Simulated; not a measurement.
## K2NaAlH6 (Fm-3m): zone-centre phonons and dielectric response

Perturbation theory with PBEsol in a plane-wave code on the PBEsol cell, ground state and force constants on a 4×4×4 mesh. (Simulation; spin polarisation is off.)

Space group Fm-3m (No. 225), cubic; conventional cell a = 8.011 Å, 12.85 Å³ an atom. K has 12 H at 2.84 Å; Na has 6 H at 2.24 Å; Al has 6 H at 1.77 Å; H has 1 Al at 1.77 Å and 1 Na at 2.24 Å and 4 K at 2.84 Å.

```xyz
10
Lattice="0.0000 4.0054 4.0054 4.0054 0.0000 4.0054 4.0054 4.0054 0.0000" Properties=species:S:1:pos:R:3 pbc="T T T"
K     2.0027    2.0027    2.0027
K     6.0081    6.0081    6.0081
Na    4.0054    4.0054    4.0054
Al    0.0000    0.0000    0.0000
H     4.0054    1.7702    4.0054
H     6.2406    4.0054    4.0054
H     4.0054    6.2406    4.0054
H     1.7702    4.0054    4.0054
H     4.0054    4.0054    6.2406
H     4.0054    4.0054    1.7702
```

Optical modes without the longitudinal term:
```
ω (cm⁻¹)  degeneracy  IR intensity, summed over the level ((D/Å)²/amu)
     125           3                                              0.00
     160           3                                              2.27
     228           3                                             17.74
     299           3                                              0.00
     703           3                                              0.00
     707           3                                            202.03
     864           3                                              0.00
    1191           2                                              0.00
    1340           3                                            114.17
    1549           1                                              0.00
```

The zone-centre optical frequencies run from 125 to 1549 cm⁻¹, none imaginary (the rest of the zone wasn't tested). The long-range field leaves the highest mode where it is. Of the real levels 4 are infrared active, the strongest at 707 cm⁻¹.

The clamped-ion dielectric constant comes out as 3.36 in all directions. With the ions relaxed, ε⁰ is 8.3 in all directions. Born charges, averaged over directions: K +1.05, Na +1.06, Al +1.99, H -0.86 e.

For comparison, on the r2SCAN cell the mean ε∞ is 3.02 with r2SCAN (ground state on 4×4×4; least gap 3.05 eV), 3.23 with PBE (ground state on 4×4×4; least gap 2.45 eV).

Timing: 8 timed runs behind this took 2.2 to 46 s of wall time each (median 7.7 s), on 4 threads of Intel Xeon Platinum 8175M (Skylake/Cascade Lake). For example: PBE band structure (10 atoms), 2.2 s; r2SCAN single point (10 atoms), 3.5 s; PBE relaxation (10 atoms), 4.2 s; PBEsol relaxation (10 atoms), 4.6 s; r2SCAN relaxation (10 atoms), 11 s; PBEsol phonon run, 32 s. Launch command: `dft run input.yaml --threads 4 --pin off --max-ram 7372MiB --backend cpu --events-out ev --progress --plain --runs-dir out`. Each time covers all that its run computed. The hosts were shared, and the program was a development build.
